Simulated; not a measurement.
# TlCrTe2: the effect of fixed moment

Crystal: TlCrTe2.

```
Tl Te Cr
1.0
     4.10983    0.00000    0.00000
    -2.05492    3.55922    0.00000
     0.00000    0.00000    7.94888
Tl Te Cr
1 2 1
Direct
  0.00000 0.00000 0.00000
  0.33333 0.66667 0.31670
  0.66667 0.33333 0.68330
  0.00000 0.00000 0.50000
```

The cell comes from a database or a generator and needn't be the stable form of this composition.

Alike in all runs:

```yaml
Program: an electronic-structure code
Task: single point
Functional: PBE
Potentials_or_basis: built-in PAW
Cutoff: "420 eV (not typed: the program's choice for these potentials)"
k_mesh: 6 × 6 × 3
Occupations: fermi-dirac, width 0.05 eV
```

```csv
fixed moment,spin,starting moments,energy over the lowest run (meV/atom),pressure (GPa),largest force (eV/Å)
0,"collinear spin, program default start",-,?,?,?
0.8,"collinear spin, ferromagnetic start","[0.0, 0.0, 0.0, 0.8] μB",247.4,-1.6,0.37
1.5,"collinear spin, ferromagnetic start","[0.0, 0.0, 0.0, 1.5] μB",207.1,-2.6,0.47
2.2,"collinear spin, ferromagnetic start","[0.0, 0.0, 0.0, 2.2] μB",87.3,-1.5,0.37
3,"collinear spin, ferromagnetic start","[0.0, 0.0, 0.0, 3.0] μB",0.0,0.0,0.16
3.8,"collinear spin, ferromagnetic start","[0.0, 0.0, 0.0, 3.8] μB",76.2,0.3,0.03
4.5,"collinear spin, ferromagnetic start","[0.0, 0.0, 0.0, 4.5] μB",207.2,1.0,0.08
6,"collinear spin, ferromagnetic start","[0.0, 0.0, 0.0, 6.0] μB",627.2,3.5,0.46
```

**Question.** What does the run with fixed moment 0 give?

**Answer.** Energy over the lowest run 364.0 meV/atom; pressure -3.7 GPa; largest force 0.56 eV/Å.

Worked out: A parabola through the other rows of the energy over the lowest run, of slope -338 meV/atom per unit of fixed moment there, extrapolates to 521.7 meV/atom, against the run's 364.0. A parabola through the other rows of the pressure, of slope 0.167 GPa per unit of fixed moment there, extrapolates to -2.3 GPa, against the run's -3.7. The largest force follows no smooth curve through the other rows.

Caveats: the total moment is fixed, so each spin has its own Fermi level; the thresholds are loose for stress; a cell with one magnetic atom can't hold antiferromagnetic order, which such compounds often take (some runs).

Cost: 8 timed runs behind this (PBE single point; inputs of 4 atoms) took 3.9 to 11 s of wall time each (median 8.1 s), on 2 threads of Arm Neoverse V1. Launch command: `dft run input.yaml --threads 2 --pin off --max-ram 5632MiB --backend cpu --events-out ev --progress --plain --runs-dir out`. The hosts were shared, so the times are rough. The program was a development build.
